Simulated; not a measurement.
# TiRu: LAPW beside PAW, part 2 of 2

Does the method matter for TiRu? The same cell, functional and mesh are run with all-electron LAPW, frozen-core PAW and datasets made for this crystal.

DFT PBEsol; a database cell (COD). «Crystal datasets» are all-electron PAW datasets made for this crystal. The steps go on from the part before.

## 3. Frozen-core PAW

input.yaml reads:

```yaml
crystal:
  lattice:
    - [3.067, 0.0, 0.0]
    - [0.0, 3.067, 0.0]
    - [0.0, 0.0, 3.067]
  atoms:
    - { symbol: Ti, position: [0.5, 0.5, 0.5] }
    - { symbol: Ru, position: [0.0, 0.0, 0.0] }
kpoints:
  mp_grid: { grid: [12, 12, 12] }
  band_path:
    path:
      - [0.0, 0.0, 0.0]
      - [0.0, 0.5, 0.0]
      - [0.5, 0.5, 0.0]
      - [0.0, 0.0, 0.0]
      - [0.5, 0.5, 0.5]
      - [0.0, 0.5, 0.0]
      - [0.5, 0.5, 0.5]
      - [0.5, 0.5, 0.0]
    npoints: 14
scf:
  occupations: { method: fermi_dirac, width: 0.05 }
hamiltonian:
  xc: pbesol
  pseudopotentials: { kind: paw }
output:
  forces: true
  stress: true
  eigenvalues: true
  efg: { contact_densities: true }
  populations: true
  bader: true
  dos: { projected: true, de: 0.2, e_range: [-14, 8] }
  write_density: true
  write_potential: true
  elf: true
  volumetric_format: npy
```

Command:

```
dft run input.yaml --threads 1 --pin off --max-ram 3072MiB --backend cpu --events-out ev --progress --plain --runs-dir out
```

Standard output:

```text
Ru: output.efg is read without spin–orbit coupling, which moves field gradients at and beside such atoms by some per cent and up to a factor of two; PAW files take it under magnetization.noncollinear and magnetization.spin_orbit
Engine: dft
Pseudopotentials: kind: paw
Pseudopotential: Ti, paw, valence charge 12, recommended cutoff 420 eV (normal)
Pseudopotential: Ru, paw, valence charge 16, recommended cutoff 420 eV (normal)
Functional definition: PBEsol
  exchange = pbesol_x
  correlation = pbesol_c
Crystal: 2 atoms, lattice volume = 28.850 Å³
Basis set: ecut = 420 eV, 587 PW (Γ), exchange–correlation on 48×48×48 points (8 copies of the dense FFT grid, shifted against one another)
Bands: 18, of which v1, the nominal top of the filled ones, is band 14 counted from 1 (13 counted from 0)
Symmetry: 48 space group operations
Space group: Pm-3m (ITA 221), of the structure as read, at distance tolerance 3.1e-5 Å
k-points: 84 of 1728
Non-local potential: Ti, projectors of the file, l = 0: 3, l = 1: 2, l = 2: 3, l = 3: 1
Non-local potential: Ru, projectors of the file, l = 0: 3, l = 1: 2, l = 2: 2, l = 3: 1
PAW form: soft (Blöchl's): semilocal exchange-correlation on the pseudo side does not see the compensation charge
PAW frozen core: Ti, regenerated for the run's functional, and the local potential with it (the file was generated under x = pbe(κ = 0.804, μ = 0.2195149727645171), c = pbe(β = 0.06672455060314922))
PAW frozen core: Ru, regenerated for the run's functional, and the local potential with it (the file was generated under x = pbe(κ = 0.804, μ = 0.2195149727645171), c = pbe(β = 0.06672455060314922))
PAW one-centre angular grid: Ti, 590 points (default); XC on 64 Gauss nodes
PAW one-centre angular grid: Ru, 590 points (default); XC on 64 Gauss nodes
Initial density: superposition of atomic densities (neutral atoms: chi_scale 0, normalization atom), corrected by the library's trained network
Initial wavefunctions: pseudopotential atomic-orbital guess
Functional: x = pbesol(κ = 0.804, μ = 0.12345679012345678), c = pbesol(β = 0.046)
SCF iter   1: F=—  HF=-8291.912678 eV  |F-HF|=—  |Δ(HF+E_count)|=         —  Δρ=9.49e-3  dr2=3.30e-2  ethr=1.77e-3  ⟨swp⟩=4.7  Hψ=6117  notcnv=0
preconditioner: auto → none  [metal: Δε(μ)=0.090 eV  Ē_g=4.455 eV  σ=0.050 eV  W_gap=0.41  n_scr=6 (ndim 8)  ℏωp=23.9 eV  f_vac=0.000  D(μ)=0.46/eV (n_scr^D=0)  sad-step TF]
SCF iter   2: F=—  HF=-8291.908350 eV  |F-HF|=—  |Δ(HF+E_count)|=   4.33e-3  Δρ=5.22e-3  dr2=1.24e-2  ethr=1.18e-4  ⟨swp⟩=2.0  Hψ=2735  notcnv=0
SCF iter   3: F=—  HF=-8291.906722 eV  |F-HF|=—  |Δ(HF+E_count)|=   1.63e-3  Δρ=8.50e-4  dr2=3.50e-4  ethr=4.43e-5  ⟨swp⟩=2.1  Hψ=1789  notcnv=0
SCF iter   4: F=—  HF=-8291.906703 eV  |F-HF|=—  |Δ(HF+E_count)|=   1.88e-5  Δρ=1.06e-4  dr2=2.37e-6  ethr=1.25e-6  ⟨swp⟩=2.0  Hψ=2159  notcnv=0
SCF iter   5: F=—  HF=-8291.906715 eV  |F-HF|=—  |Δ(HF+E_count)|=   1.14e-5  Δρ=8.19e-6  dr2=1.98e-8  ethr=8.46e-9  ⟨swp⟩=2.0  Hψ=2667  notcnv=0
SCF iter   6: F=-8291.906715 eV  HF=-8291.906715 eV  |F-HF|=1.27e-10  |Δ(HF+E_count)|=  6.78e-10  Δρ=6.31e-7  dr2=1.43e-10  ethr=7.06e-11  ⟨swp⟩=4.8  Hψ=7673  notcnv=0
the search or the solves at the SCF's close seem to have found levels that the self-consistency loop had missed (the run counts 1). By its estimate they hold under 1e-12 electrons; where the run keeps them, the occupations were computed again with them
SCF 1 converged in 6 iterations: F = -8291.906715 eV  dr2 = 1.43e-10
NSCF: frozen V_eff on 99 k-points
SCF converged after 6 iterations
Free energy (F): -8291.906715 eV
Harris-Foulkes:  -8291.906715 eV  (|F-HF|=1.27e-10)
Internal energy: -8291.902636 eV  (E = F + TS)
E sigma→0 (E₀):  -8291.904675 eV
Entropy (-TS):   -0.004079 eV (-2.039 meV/atom)
Fermi energy:    19.176410 eV
--- Per-component energies (eV) ---
  E_band       = -212.103717
  E_kinetic    = 788.520697
  E_local      = -2075.519207  (includes V_loc(G=0)·N_el)
  E_nonlocal   = 352.530570
  E_hartree    = 738.316761
  E_xc         = -287.507822
  E_vxc        = -361.951123  (∫ρ·V_xc dr)
  E_paw        = -4421.497824  (= ΣΔE_a)
  E_vpaw       = -392.317979  (= ΣTr[D̂ρ^β])
  E_aug_tail   = -0.000066  (compensation charges beyond the density's cutoff)
  E_ewald      = -3387.138424
  E_core_change = 0.392680  (= ΣΔE_core)
  E_smearing   = -0.004079  (= −TS)
  E_closure    = 0.000000  (closes the sum)
  Σ components = -8291.906715   (vs F -8291.906715, Δ=0.00e0)
--- Forces (eV/Å), atoms counted from 1 ---
  atom   1  Ti     0.00000000     0.00000000     0.00000000
  atom   2  Ru    -0.00000000    -0.00000000     0.00000000
  max |Σ_I F_I| component: 1.83e-29 eV/Å
--- Stress (GPa, compression-positive) ---
       -4.583545      -0.000000       0.000000
       -0.000000      -4.583545       0.000000
        0.000000       0.000000      -4.583545
  P = ⅓ Tr σ = -4.5835 GPa (-45.835 kbar)
--- PAW observables at the nuclei: V_zz in 10²¹ V/m², potentials from the cell's mean, atoms counted from 1 ---
  atom   1  Ti V_zz =    -0.000000   η = 0.0000   by run symmetry: forbidden
            electrostatic potential = -2537.614886 V   contact ρ = 56646.477438 e/Å³
  atom   2  Ru V_zz =    +0.000000   η = 0.0000   by run symmetry: forbidden
            electrostatic potential = -6800.376184 V   contact ρ = 718382.479132 e/Å³
--- Band table (eV; the first three rows and the last of 84) ---
  k-point 0: bands = ["-53.4449", "-37.7249", "-23.4151", "-23.4151", "-23.4151", "-13.9607", "-13.9607", "-13.9607", "11.9178", "14.1954", "14.1954", "17.6703", "17.6703", "17.6703", "20.6745", "20.6745", "22.4215", "22.4215"]
  k-point 1: bands = ["-53.4441", "-37.7238", "-23.4243", "-23.4137", "-23.4137", "-13.9781", "-13.9609", "-13.9609", "12.0625", "14.2643", "14.3018", "17.6472", "17.6472", "17.7175", "20.5426", "20.7219", "22.1637", "22.1637"]
  k-point 2: bands = ["-53.4419", "-37.7208", "-23.4494", "-23.4099", "-23.4099", "-14.0254", "-13.9615", "-13.9615", "12.4796", "14.4663", "14.6007", "17.5883", "17.5883", "17.8543", "20.1711", "20.8509", "21.5664", "21.5664"]
  k-point 83: bands = ["-53.4112", "-37.6598", "-23.5308", "-23.5308", "-23.5308", "-14.1691", "-14.1691", "-14.1691", "15.7080", "15.7080", "15.7080", "17.7156", "17.7156", "17.7156", "19.7221", "19.7221", "22.0799", "22.0799"]
--- Löwdin populations: 2 sites ---
  site symbol       q [e]
     0     Ti     11.6074
     1     Ru     16.1790
  spilling = 0.007626 (of n_electrons = 28.000000)
--- Bader charges: 2 sites ---
  site symbol  charge [e]  shift [e]
     0     Ti      1.3025     0.0037
     1     Ru     -1.3025     0.0037
  estimated error of the sums over rays = 3.6e-4 e
```

It took 14 s on 1 thread of Arm Neoverse V2, shared host; peak memory 0.4 GiB.

Result: pressure -4.58 GPa; no gap.

| atom | Bader charge (e) | basin volume (Å³) |
| --- | --- | --- |
| Ti1 | +1.30 | 9.55 |
| Ru2 | -1.30 | 19.30 |

Density in a lattice plane of the grid's cell (edges 3.07 and 3.07 Å, at 0.000 of the third edge), which holds Ru.

Ten even steps from '0' (0.19 e/Å³) to '9' (10.12 e/Å³):
```
998753100000000000135789
887642100000000000124678
665431000000000000013456
433211000000000000011233
111100000000000000000111
000000000000000000000000
000000000000000000000000
000000000000000000000000
000000000000000000000000
000000000000000000000000
000000000000000000000000
000000000000000000000000
000000000000000000000000
000000000000000000000000
111100000000000000000111
433211000000000000011233
665431000000000000013456
887642100000000000124678
998753100000000000135789
999753100000000000135799
```
Columns run along the first of these edges and rows up along the second, over one cell in 24 and 20 even steps from the bottom left corner. Atoms in the plane (fractional): Ru at (0.00, 0.00).

ELF in the same plane.

Ten even steps from ' ' (0.14) to '@' (0.67):
```
::==**@@@@##++::....::==++==::....::++##@@@@**==
**##%%@@@@##==::....--==++==--....::==##@@@@%%##
%%@@@@@@%%**==::..::--==++==--::..::==**%%@@@@@@
%%%%%%##**++--::::--==++++++==--::::--++**##%%%%
++++++==----::::--====++++++====--::::----==++++
::::::::::::::----====++++++====----::::::::::::
........::::--======================--::::......
..::::::--==========----------==========--::::::
----======++++++====--::::::--====++++++======--
++++++++++++++++==----::::::----==++++++++++++++
----======++++++====--::::::--====++++++======--
..::::::--==========----------==========--::::::
........::::--======================--::::......
::::::::::::::----====++++++====----::::::::::::
++++++==----::::--====++++++====--::::----==++++
%%%%%%##**++--::::--==++++++==--::::--++**##%%%%
%%@@@@@@%%**==::..::--==++==--::..::==**%%@@@@@@
**##%%@@@@##==::....--==++==--....::==##@@@@%%##
::==**@@@@##++::....::==++==::....::++##@@@@**==
  ::++%%%%##++::..  ::--++--::  ..::++##%%%%++::
```
Columns run along the first of these edges and rows up along the second, over one cell in 24 and 20 even steps from the bottom left corner. Atoms in the plane (fractional): Ru at (0.00, 0.00).

Both are smooth fields of the valence electrons: close to the nuclei they are not physical.

Maxima of ELF outside the ion cores: 0.46 between the atoms, 1.6 Å from Ru.

## 4. Datasets made for this crystal

input.yaml, as its differences from that of step 3:

```diff
@@ -20,3 +20,3 @@
       - [0.5, 0.5, 0.0]
-    npoints: 14
+    npoints: 8
 scf:
@@ -25,3 +25,3 @@
   xc: pbesol
-  pseudopotentials: { kind: paw }
+  pseudopotentials: { kind: all_electron, datasets: crystal }
 output:
@@ -31,8 +31 @@
   efg: { contact_densities: true }
-  populations: true
-  bader: true
-  dos: { projected: true, de: 0.2, e_range: [-14, 8] }
-  write_density: true
-  write_potential: true
-  elf: true
-  volumetric_format: npy
```

Command:

```
dft run input.yaml --threads 1 --pin off --max-ram 3072MiB --backend cpu --events-out ev --progress --plain --runs-dir out
```

Standard output, shortened:

```text
[...]
band count auto-derived: 13 (N_el = 12.0; filled up to band 6; 10 by the electrons, moments and atoms)
Ru: output.efg is read without spin–orbit coupling, which moves field gradients at and beside such atoms by some per cent and up to a factor of two; PAW files take it under magnetization.noncollinear and magnetization.spin_orbit
[...]
[... 1 set-up line as earlier in the session ...]
Pseudopotential: Ti, paw, valence charge 12, recommended cutoff 320 eV (normal), Koelling and Harmon's equation, gaussian nucleus
Pseudopotential: Ru, paw, valence charge 16, recommended cutoff 320 eV (normal), Koelling and Harmon's equation, gaussian nucleus
[... 1 set-up line as earlier in the session ...]
[...]
Crystal: 2 atoms, lattice volume = 28.850 Å³
Basis set: ecut = 320 eV, 389 PW (Γ), exchange–correlation on 36×36×36 points (8 copies of the dense FFT grid, shifted against one another)
[...]
  atom   1  Ti     0.00000000    -0.00000000     0.00000000
  atom   2  Ru    -0.00000000     0.00000000     0.00000000
[...]
--- Stress (GPa, compression-positive) ---
       -4.613695       0.000000       0.000000
        0.000000      -4.613695       0.000000
        0.000000       0.000000      -4.613695
  P = ⅓ Tr σ = -4.6137 GPa (-46.137 kbar)
  It holds what live shells' own plane waves past their cutoff add
--- PAW observables at the nuclei: V_zz in 10²¹ V/m², potentials from the cell's mean, atoms counted from 1 ---
  atom   1  Ti V_zz =    +0.000000   η = 0.0000   by run symmetry: forbidden
            electrostatic potential = -2536.111231 V   contact ρ = 56693.427920 e/Å³
  atom   2  Ru V_zz =    -0.000000   η = 0.0000   by run symmetry: forbidden
            electrostatic potential = -6798.693259 V   contact ρ = 718410.975984 e/Å³
--- Band table (eV; the first three rows and the last of 84) ---
  k-point 0: bands = ["13.2224", "15.5008", "15.5008", "18.9770", "18.9770", "18.9770", "21.9824", "21.9824", "23.7282", "23.7282", "23.7282"]
[...]
```

It took 14 s on 1 thread of Arm Neoverse V2, shared host; peak memory 0.5 GiB.

In short: pressure -4.61 GPa.

| atom | contact density (e/Å³) |
| --- | --- |
| Ti1 | 56693.43 |
| Ru2 | 718411 |

## 5. Comparison

| method | pressure (GPa) | SCF cycles, all passes |
| --- | --- | --- |
| LAPW | -4.62 | 11 |
| PAW | -4.58 | 6 |
| crystal datasets | -4.61 | 10 |

## 6. Results

The summary covers parts 1 to 2.

| quantity | value |
| --- | --- |
| pressure | LAPW -4.62, PAW -4.58, crystal datasets -4.61 GPa |
| gap (LAPW) | none |
| Bader charges (PAW) | Ti1 +1.30, Ru2 -1.30 e |
| highest ELF (PAW) | 0.46, 1.64 Å from Ru |

**Reading.** The pressure of -4.6 GPa pushes the cell to shrink, with the atoms held in place. Bands cross the Fermi level: the crystal is a metal at this level. Ti 3d carries the largest share, 60 %, of the projected states within 0.3 eV of the Fermi level. The projection holds only the free atom's occupied shells (Ti 4s, Ti 3d, Ru 5s, Ru 4d in this range). In pressure, PAW differs from LAPW by +0.03 GPa. The price, with the outputs that each input asks for: 32 s for LAPW against 14 s for PAW, about 2.3 to one.
